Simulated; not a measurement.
A run of the program is set up as follows.

File input.yaml:

```yaml
crystal:
  lattice:
    - [1.3834012978, 0.7987071117, 4.5603668681]
    - [-1.3834012978, 0.7987071117, 4.5603668681]
    - [0.0, -1.5974142234, 4.5603668681]
  atoms:
    - { symbol: Pt, position: [0.5, 0.5, 0.5] }
    - { symbol: Pd, position: [0.0, 0.0, 0.0] }
hamiltonian:
  xc: pbesol
  pseudopotentials: { kind: paw }
kpoints:
  mp_grid: { grid: [11, 11, 11] }
scf:
  occupations: { method: fermi_dirac, width: 0.05 }
output:
  forces: true
  stress: true
  eigenvalues: true
relax:
  f_tol: 0.01
  max_steps: 40
  cell: { stress_tol: 0.05 }
```

Potentials or basis: built-in PAW.

Launch:

```sh
$ dft run input.yaml --threads 2 --pin off --max-ram 5632MiB --backend cpu --events-out ev --progress --plain --runs-dir out
```

**Question.** What does it give for the relaxed volume?

**Answer.** 14.74 Å³/atom.

**Question.** What does it give for the space group after relaxing (to 0.05 Å)?

**Answer.** R-3m (No. 166).

**Question.** Predict the relaxed cell.

**Answer.** a = 4.765 Å, b = 4.765 Å, c = 4.765 Å, α = 33.58°, β = 33.58°, γ = 33.58°.

Step by step:
```tsv
step	energy change (eV)	largest force (eV/Å)	volume (Å³)
1	0.0000	0.0000	30.23
2	-0.0151	0.0000	29.53
3	-0.0153	0.0000	29.47
4	-0.0153	0.0000	29.48
5	-0.0150	0.0000	29.48
```

Caveat: the plane-wave basis is chosen anew once the cell has moved, so the energies of steps on either side of that aren't comparable; the PAW data sets come from PBE, with cores solved anew for the run's functional, which leaves a small shift of forces and pressure. The run has no spin-orbit coupling, so splittings on Pt are missing.

Cost: the PBEsol cell relaxation behind this (2 atoms in its input) took 15 s (wall time) on 2 threads of Arm Neoverse V2, with a peak memory of 0.38 GiB. The host was shared, and the program was a development build.
